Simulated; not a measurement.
A surface is cut from this relaxed crystal of NbRu:

```cif
data_structure
_symmetry_space_group_name_H-M 'P 1'
_symmetry_Int_Tables_number 1
_cell_length_a 3.0591
_cell_length_b 3.0591
_cell_length_c 3.4167
_cell_angle_alpha 90.000
_cell_angle_beta 90.000
_cell_angle_gamma 90.000
_cell_volume 31.97
loop_
_atom_site_label
_atom_site_type_symbol
_atom_site_fract_x
_atom_site_fract_y
_atom_site_fract_z
_atom_site_occupancy
Nb1 Nb 0.00000 0.00000 0.00000 1
Ru1 Ru 0.50000 0.50000 0.50000 1
```

Miller indices refer to the conventional cell of P4/mmm (No. 123), a = 3.059 Å, b = 3.059 Å, c = 3.417 Å, α = 90.00°, β = 90.00°, γ = 90.00°.

The (101) slab of 5 planes, 9.1 Å thick with 15 Å of vacuum as cut; outer planes NbRu (top) and NbRu (bottom).

Level of theory: DFT PBE, scalar-relativistic, plane waves, PAW. Plane waves to 420 eV, a k mesh through Γ of 11×8×1 on the computed 10-atom cell and Gaussian smearing (0.10 eV); no spin polarisation. A dipole correction removes the field between periodic images along c.

Results for the relaxed slab:

For the relaxed slab, the surface energy (mean of both faces) is 1.88 J/m² and the work function is 4.32 eV.

Relaxation lowers the energy by 0.344 J/m² a face; the largest move is 0.287 Å.

```csv
plane (bottom to top),atoms,"spacing to next, bulk (Å)",relaxed (Å),change (%),rumpling (Å)
1,NbRu,2.279,2.154,-5.5,0.234
2,NbRu,2.279,2.323,+1.9,0.124
3,NbRu,2.279,2.323,+1.9,0.001
4,NbRu,2.279,2.154,-5.5,0.123
5,NbRu,,,,0.234
```

Wall-clock times, where recorded: PBE cell relaxation (2 atoms), 5.2 s on one thread of AMD EPYC 9R45 (Zen 5); PBE single point (2 runs, 2 to 10 atoms), 4.8 to 41 s each on one thread (processor not recorded); PBE relaxation (10 atoms), 7.5 min on one thread (processor not recorded). This isn't a like-for-like benchmark. Some hosts were shared, and the program was a development build.
